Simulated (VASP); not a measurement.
# YbAs (Fm-3m) in VASP: notebook, part 2 of 2

VASP 6.6.1.

### 3 Single point, PBE

This run uses another cell than the first one, of 24.86 Å³/atom, 1.103 times its volume.

File INCAR:

```
PREC = Accurate ; ENCUT = 520
EDIFF = 1E-6 ; ISMEAR = 0
SIGMA = 0.1 ; LREAL = F
LASPH = T ; NELM = 80
ALGO = Fast ; ISIF = 2
LWAVE = F ; LCHARG = F
GGA = PE ; NBANDS = 22
```

File KPOINTS:

```
regular mesh
0
Gamma
  7 7 7
```

File POSCAR:

```
YbAs
1.0
    0.0000000000      2.9185150509      2.9185150509
    2.9185150509      0.0000000000      2.9185150509
    2.9185150509      2.9185150509      0.0000000000
Yb As
1 1
Direct
    0.0000000000      0.0000000000      0.0000000000
    0.5000000000      0.5000000000      0.5000000000
```

Potentials or basis: VASP PAW PBE potentials, release 64 (Yb, As).

Command:

```sh
$ cat potpaw_PBE.64/Yb/POTCAR potpaw_PBE.64/As/POTCAR > POTCAR
$ mpirun -np 1 vasp_std > vasp.out
```

OUTCAR:

```text
PREC = Accurate
   ENCUT = 520
   EDIFF = 1E-6
   ISMEAR = 0
   LREAL = F
   LASPH = T
   NELM = 80
   ISIF = 2
   GGA = PE

 ion  position               nearest neighbor table
   1  0.000  0.000  0.000-   2 2.92   2 2.92   2 2.92   2 2.92   2 2.92   2 2.92
   2  0.500  0.500  0.500-   1 2.92   1 2.92   1 2.92   1 2.92   1 2.92   1 2.92

  LATTYP: Found a face centered cubic cell.
 ALAT       =     5.8370301018

  Lattice vectors:

 A1 = (   0.0000000000,   2.9185150509,   2.9185150509)
 A2 = (   2.9185150509,   0.0000000000,   2.9185150509)
 A3 = (   2.9185150509,   2.9185150509,   0.0000000000)

Analysis of symmetry for initial positions (statically):
=====================================================================
 Subroutine PRICEL returns:
 Original cell was already a primitive cell.

 Routine SETGRP: Setting up the symmetry group for a
 face centered cubic supercell.

 Subroutine GETGRP returns: Found 48 space group operations
 (whereof 48 operations were pure point group operations)
 out of a pool of 48 trial point group operations.

The static configuration has the point symmetry O_h .

Analysis of symmetry for dynamics (positions and initial velocities):
=====================================================================
 Subroutine PRICEL returns:
 Original cell was already a primitive cell.

 Routine SETGRP: Setting up the symmetry group for a
 face centered cubic supercell.

 Subroutine GETGRP returns: Found 48 space group operations
 (whereof 48 operations were pure point group operations)
 out of a pool of 48 trial point group operations.

The dynamic configuration has the point symmetry O_h .

 Subroutine INISYM returns: Found 48 space group operations
 (whereof 48 operations are pure point group operations),
 and found     1 'primitive' translations

----------------------------------------------------------------------------------------

                                     Primitive cell

  volume of cell :      49.7182

  direct lattice vectors                    reciprocal lattice vectors
     0.000000000  2.918515051  2.918515051    -0.171320001  0.171320001  0.171320001
     2.918515051  0.000000000  2.918515051     0.171320001 -0.171320001  0.171320001
     2.918515051  2.918515051  0.000000000     0.171320001  0.171320001 -0.171320001

  length of vectors
     4.127403567  4.127403567  4.127403567     0.296734945  0.296734945  0.296734945

  position of ions in fractional coordinates (direct lattice)
     0.000000000  0.000000000  0.000000000
     0.500000000  0.500000000  0.500000000

  ion indices of the primitive-cell ions
   primitive index   ion index
                 1           1
                 2           2

----------------------------------------------------------------------------------------

 KPOINTS: regular mesh

Automatic generation of k-mesh.
 Grid dimensions read from file:
 generate k-points for:    7    7    7

 Generating k-lattice:

  Cartesian coordinates                     Fractional coordinates (reciprocal lattice)
    -0.024474286  0.024474286  0.024474286     0.142857143  0.000000000  0.000000000
     0.024474286 -0.024474286  0.024474286     0.000000000  0.142857143  0.000000000
     0.024474286  0.024474286 -0.024474286     0.000000000  0.000000000  0.142857143

  Length of vectors
     0.042390706  0.042390706  0.042390706

  Shift w.r.t. Gamma in fractional coordinates (k-lattice)
     0.000000000  0.000000000  0.000000000

 Subroutine IBZKPT returns following result:
 ===========================================

 Found     20 irreducible k-points:

 Following reciprocal coordinates:
            Coordinates               Weight
  0.000000  0.000000  0.000000      1.000000
  0.142857  0.000000  0.000000      8.000000
  0.285714  0.000000  0.000000      8.000000
  0.428571  0.000000  0.000000      8.000000
  0.142857  0.142857  0.000000      6.000000
  0.285714  0.142857  0.000000     24.000000
[... 12 lines left out ...]
 -0.428571  0.428571  0.142857     24.000000
 -0.285714  0.428571  0.142857     24.000000
   k-points           NKPTS =     20   k-points in BZ     NKDIM =     20   number of bands    NBANDS=     22
   number of dos      NEDOS =    301   number of ions     NIONS =      2
   total plane-waves  NPLWV =  32768
   dimension x,y,z NGX =    32 NGY =   32 NGZ =   32
   dimension x,y,z NGXF=    64 NGYF=   64 NGZF=   64
   ions per type =               1   1
   NGX,Y,Z   is equivalent  to a cutoff of  12.89, 12.89, 12.89 a.u.
   NGXF,Y,Z  is equivalent  to a cutoff of  25.78, 25.78, 25.78 a.u.
 SYSTEM =  unknown system
   PREC   = accura    normal or accurate (medium, high low for compatibility)
   ISTART =      0    job   : 0-new  1-cont  2-samecut
   ICHARG =      2    charge: 1-file 2-atom 10-const
   ISPIN  =      1    spin polarized calculation?
   LNONCOLLINEAR =      F non collinear calculations
   LSORBIT =      F    spin-orbit coupling
   LASPH  =      T    aspherical Exc in radial PAW
   ENCUT  =  520.0 eV  38.22 Ry    6.18 a.u.   7.67  7.67  7.67*2*pi/ulx,y,z
   NELM   =     80;   NELMIN=  2; NELMDL= -5     # of ELM steps
   EDIFF  = 0.1E-05   stopping-criterion for ELM
   LREAL  =      F    real-space projection
   EDIFFG = 0.1E-04   stopping-criterion for IOM
   NSW    =      0    number of steps for IOM
   IBRION =     -1    ionic relax: 0-MD 1-quasi-New 2-CG
   NFREE  =      0    steps in history (QN), initial steepest desc. (CG)
   ISIF   =      2    stress and relaxation
   ISYM   =      2    0-nonsym 1-usesym 2-fastsym
   POTIM  = 0.5000    time-step for ionic-motion
   TEBEG  =    0.0;   TEEND  =   0.0 temperature during run
   PSTRESS=    0.0 pullay stress
   NELECT =      29.0000    total number of electrons
   NUPDOWN=      -1.0000    fix difference up-down
   EMIN   =  10.00;   EMAX   =-10.00  energy-range for DOS
   EFERMI =   0.00;   METHOD = LEGACY
   ISMEAR =     0;   SIGMA  =   0.10  broadening in eV -4-tet -1-fermi 0-gaus
   EFERMI_NEDOS =   21; number of points for ismear=-14 and -15
   IALGO  =     68    algorithm
   IMIX   =      4    mixing-type and parameters
     AMIX     =   0.40;   BMIX     =  1.00
     AMIX_MAG =   1.60;   BMIX_MAG =  1.00
  volume/ion in A,a.u.               =      24.86       167.76
  Fermi-wavevector in a.u.,A,eV,Ry     =   1.367841  2.584844 25.456344  1.870989
  Thomas-Fermi vector in A             =   2.493858
   LORBIT       =      0    0 simple, 1 ext, 2 COOP (PROOUT), +10 PAW based schemes
   GGA     = PE    functional components
   LHFCALC =     F    Hartree Fock is set to
   AEXX    =    0.0000 exact exchange contribution
   IVDW    =     0    specifies the selected vdW correction
   LEPSILON=     F    determine dielectric tensor
   LRPA    =     F    only Hartree local field effects (RPA)
 non-spin polarized calculation
 RMM-DIIS sequential band-by-band and
 Gauss-broadening in eV      SIGMA  =   0.10
  energy-cutoff  :      520.00
  volume of cell :       49.72
 maximum number of plane-waves:      1363
   NGX = 15   NGY = 15   NGZ = 15

 number of electron      28.9999988 magnetization

 Free energy of the ion-electron system (eV)
  ---------------------------------------------------
  ext. energy  EPLUGINS =         0.00000000
  ---------------------------------------------------
  free energy    TOTEN  =       -10.52373656 eV

  energy without entropy =      -10.51254066  energy(sigma->0) =      -10.51813861

 E-fermi :   2.4191     XC(G=0): -10.2556

 val. band max:        2.3878626050   @ k =   0.1429   0.1429   0.0000
 cond. band min:       2.4637000275   @ k =   0.2857   0.1429   0.0000
 fundamental gap:      0.0758374225
 Fermi energy:         2.4190585947

 k-point     1 :       0.0000    0.0000    0.0000
  band No.  band energies     occupation
      1     -48.7081      2.00000
      2     -20.8774      2.00000
      3     -20.8774      2.00000
      4     -20.8774      2.00000
      5      -8.1061      2.00000
      6       1.7634      2.00000
[... 14 lines left out ...]
     21       6.2928      0.00000
     22      11.2326      0.00000
[... 452 lines left out ...]
  band No.  band energies     occupation
      1     -48.7034      2.00000
      2     -20.9644      2.00000
      3     -20.9615      2.00000
      4     -20.9183      2.00000
      5      -6.8081      2.00000
      6       0.1785      2.00000
[... 14 lines left out ...]
     21      11.2045      0.00000
     22      12.9241      0.00000

------------------------ aborting loop because EDIFF is reached ----------------------------------------

  FORCE on cell =-STRESS in cart. coord.  units (eV):
  Direction    XX          YY          ZZ          XY          YZ          ZX
  --------------------------------------------------------------------------------------
  -------------------------------------------------------------------------------------
  Total       -0.2779317     -0.2779317     -0.2779317      0.0000000      0.0000000      0.0000000
  in kB       -8.9563860     -8.9563860     -8.9563860      0.0000000      0.0000000      0.0000000
  external PRESSURE =      -8.9563860 kB  Pullay stress =       0.0000000 kB

 VOLUME and BASIS-vectors are now :
 -----------------------------------------------------------------------------
  energy-cutoff  :      520.00
  volume of cell :       49.72
      direct lattice vectors                 reciprocal lattice vectors
     0.000000000  2.918515051  2.918515051    -0.171320001  0.171320001  0.171320001
     2.918515051  0.000000000  2.918515051     0.171320001 -0.171320001  0.171320001
     2.918515051  2.918515051  0.000000000     0.171320001  0.171320001 -0.171320001

 POSITION                                       TOTAL-FORCE (eV/Angst)
 -----------------------------------------------------------------------------------
      0.00000      0.00000      0.00000        -0.000000     -0.000000     -0.000000
      2.91852      2.91852      2.91852         0.000000      0.000000      0.000000
 -----------------------------------------------------------------------------------
    total drift:                                0.000000     -0.000000     -0.000000

  FREE ENERGIE OF THE ION-ELECTRON SYSTEM (eV)
  ---------------------------------------------------
  free  energy   TOTEN  =       -10.5237365611 eV

  energy  without entropy=      -10.5125406620  energy(sigma->0) =      -10.51813861
```

OSZICAR:

```text
N       E                     dE             d eps       ncg     rms          rms(c)
DAV:   1     0.159286617852E+03    0.15929E+03   -0.10233E+04  1274   0.835E+03
DAV:   2     0.118433613194E+02   -0.14744E+03   -0.13979E+03  1206   0.777E+02
DAV:   3    -0.749969172628E+01   -0.19343E+02   -0.18968E+02  1212   0.129E+02
[... 32 lines left out ...]
RMM:  36    -0.105237312723E+02   -0.19761E-05   -0.18464E-05  1220   0.849E-02    0.542E-04
RMM:  37    -0.105237330239E+02   -0.17516E-05   -0.16430E-05  1211   0.752E-02    0.109E-03
RMM:  38    -0.105237343887E+02   -0.13648E-05   -0.12743E-05  1190   0.696E-02    0.567E-04
RMM:  39    -0.105237355859E+02   -0.11972E-05   -0.11133E-05  1162   0.610E-02    0.110E-03
RMM:  40    -0.105237365611E+02   -0.97526E-06   -0.90315E-06  1152   0.558E-02
   1 F= -.10523737E+02 E0= -.10518139E+02  d E =-.111959E-01
```

stdout:

```text
POSCAR found type information on POSCAR YbAs
 POSCAR found :  2 types and       2 ions
 scaLAPACK will be used
 LDA part: xc-table for (Slater+PW92), standard interpolation
 POSCAR, INCAR and KPOINTS ok, starting setup
 FFT: planning ... GRIDC
 FFT: planning ... GRID_SOFT
 FFT: planning ... GRID
 WAVECAR not read
 entering main loop
```

Wall time 70 s (1 thread of Intel Xeon Platinum 8259CL at 2.50GHz (Skylake/Cascade Lake), shared host); peak memory 0.2 GiB.

What came out:

| Property | Result |
| --- | --- |
| Free energy | -10.5237 eV |
| Pressure | -0.9 GPa |
| Band gap on the k mesh | none (metal or under the smearing width) |

Caveat: without U or exact exchange the f levels are misplaced, which can shift volumes. Spin polarisation is off, so any magnetic state and its effect on volume and gap are missing.

### 4 Single point, PBE

This run uses another cell than the first one, of 20.81 Å³/atom, 0.923 times its volume.

File INCAR:

```
  PREC = Accurate
  ENCUT = 520
  EDIFF = 1E-6
  ISMEAR = 0
  SIGMA = 0.1
  LREAL = F
  LASPH = T
  NELM = 80
  ALGO = Normal
  ISIF = 2
  LWAVE = F
  LCHARG = F
  GGA = PE
  NBANDS = 22
```

File KPOINTS:

```
Automatic mesh
0
Gamma
  7 7 7
```

File POSCAR:

```
YbAs
1.0
    0.0000000000      2.7506792567      2.7506792567
    2.7506792567      0.0000000000      2.7506792567
    2.7506792567      2.7506792567      0.0000000000
Yb As
1 1
Direct
    0.0000000000      0.0000000000      0.0000000000
    0.5000000000      0.5000000000      0.5000000000
```

Potentials or basis: VASP PAW PBE potentials, release 64 (Yb, As).

Command:

```sh
$ cat potpaw_PBE.64/Yb/POTCAR potpaw_PBE.64/As/POTCAR > POTCAR
$ mpirun -np 1 vasp_std > vasp.out
```

OUTCAR:

```text
PREC = Accurate
   ENCUT = 520
   EDIFF = 1E-6
   ISMEAR = 0
   LREAL = F
   LASPH = T
   NELM = 80
   ISIF = 2
   GGA = PE

 ion  position               nearest neighbor table
   1  0.000  0.000  0.000-   2 2.75   2 2.75   2 2.75   2 2.75   2 2.75   2 2.75
   2  0.500  0.500  0.500-   1 2.75   1 2.75   1 2.75   1 2.75   1 2.75   1 2.75

  LATTYP: Found a face centered cubic cell.
 ALAT       =     5.5013585134

  Lattice vectors:
[... 680 lines left out ...]
     21      13.8247      0.00000
     22      15.2337      0.00000

------------------------ aborting loop because EDIFF is reached ----------------------------------------

  FORCE on cell =-STRESS in cart. coord.  units (eV):
  Direction    XX          YY          ZZ          XY          YZ          ZX
  --------------------------------------------------------------------------------------
  -------------------------------------------------------------------------------------
  Total        3.3918404      3.3918404      3.3918404      0.0000000      0.0000000     -0.0000000
  in kB      130.5557912    130.5557912    130.5557912      0.0000000      0.0000000     -0.0000000
  external PRESSURE =     130.5557912 kB  Pullay stress =       0.0000000 kB

 VOLUME and BASIS-vectors are now :
 -----------------------------------------------------------------------------
  energy-cutoff  :      520.00
  volume of cell :       41.62
      direct lattice vectors                 reciprocal lattice vectors
     0.000000000  2.750679257  2.750679257    -0.181773283  0.181773283  0.181773283
     2.750679257  0.000000000  2.750679257     0.181773283 -0.181773283  0.181773283
     2.750679257  2.750679257  0.000000000     0.181773283  0.181773283 -0.181773283

 POSITION                                       TOTAL-FORCE (eV/Angst)
 -----------------------------------------------------------------------------------
      0.00000      0.00000      0.00000         0.000000     -0.000000     -0.000000
      2.75068      2.75068      2.75068        -0.000000      0.000000      0.000000
 -----------------------------------------------------------------------------------
    total drift:                               -0.000000      0.000000      0.000000

  FREE ENERGIE OF THE ION-ELECTRON SYSTEM (eV)
  ---------------------------------------------------
  free  energy   TOTEN  =       -10.2593138914 eV

  energy  without entropy=      -10.2482919689  energy(sigma->0) =      -10.25380293
```

It took 57 s on 1 thread of Intel Xeon Platinum 8259CL at 2.50GHz (Skylake/Cascade Lake), shared host; peak memory 0.18 GiB.

Results:

```
Free energy            : -10.2593 eV
Pressure               : 13.1 GPa
Band gap on the k mesh : none (metal or under the smearing width)
```

Caveat: without U or exact exchange the f levels are misplaced, which can shift volumes.

### 5 The runs side by side

| cell | gap on the mesh (eV) | pressure (GPa) |
| --- | --- | --- |
| Fm-3m, 22.55 Å³/atom | none | 6.3 |
| Fm-3m, 24.86 Å³/atom | none | -0.9 |
| Fm-3m, 20.81 Å³/atom | none | 13.1 |

Alike in all rows: task single point; level PBE; potentials or basis VASP PAW PBE potentials, release 64 (Yb, As); no spin polarisation; k mesh 7 × 7 × 7; cutoff (eV) 520; smearing gaussian 0.1 eV.

Every run on the cell as given and a fine mesh finds a metal.

Caveats: without U or exact exchange the f levels are misplaced, which can shift volumes.

Total energies depend on the potentials used, so only differences within one code and one set of settings carry meaning.
